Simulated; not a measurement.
# ScCd under changes of volume

One of the cells (21.924 Å³/atom); the others are scaled copies at fixed shape and fractional positions:

```
Cd Sc
1.0
     3.52626    0.00000    0.00000
     0.00000    3.52626    0.00000
     0.00000    0.00000    3.52626
Cd Sc
1 1
Direct
  0.00000 0.00000 0.00000
  0.50000 0.50000 0.50000
```

The cell comes from a database or a generator and needn't be the stable form of this composition.

```yaml
Program: an electronic-structure code
Functional: PBE
Potentials_or_basis: all-electron LAPW, scalar-relativistic
Cutoff: 215 eV (chosen from the basis error)
Basis_error_allowed: 0.0005 eV/atom
k_mesh: 8 × 8 × 8
Occupations: fermi-dirac, width 0.05 eV
Spin: no spin polarisation
```

```tsv
volume (Å³/atom)	energy over the lowest point (meV/atom)	pressure (GPa)
20.608	?	?
21.047	14.42	4.1
21.485	5.40	2.5
21.924	0.74	1.0
22.362	0.00	-0.4
22.801	2.77	-1.6
23.239	8.69	-2.7
```

Task: What does the run at 20.608 Å³/atom give?

Result: Energy over the lowest point 28.29 meV/atom; pressure 6.0 GPa.

Worked out: A Birch-Murnaghan fit of order 3 (a polynomial in V^(-2/3)) to the other rows has its minimum at 22.23 Å³/atom with B0 = V·E''(V) = 67 GPa and B' = 4.5. It gives 28.34 meV/atom at 20.608 Å³/atom, against the run's 28.29, and -dE/dV = 6.0 GPa, against 6.0.

Energies are extrapolated to zero smearing.

Run times: 7 timed runs behind this (PBE single point; inputs of 2 atoms) took 5.5 to 5.6 s of wall time each (median 5.5 s), on one thread of Intel Xeon Platinum 8488C (Sapphire Rapids). Launch command: `dft run input.yaml --threads 1 --pin off --max-ram 3072MiB --backend cpu --events-out ev --progress --plain --runs-dir out`. The hosts were shared, so the times are rough. The program was a development build.
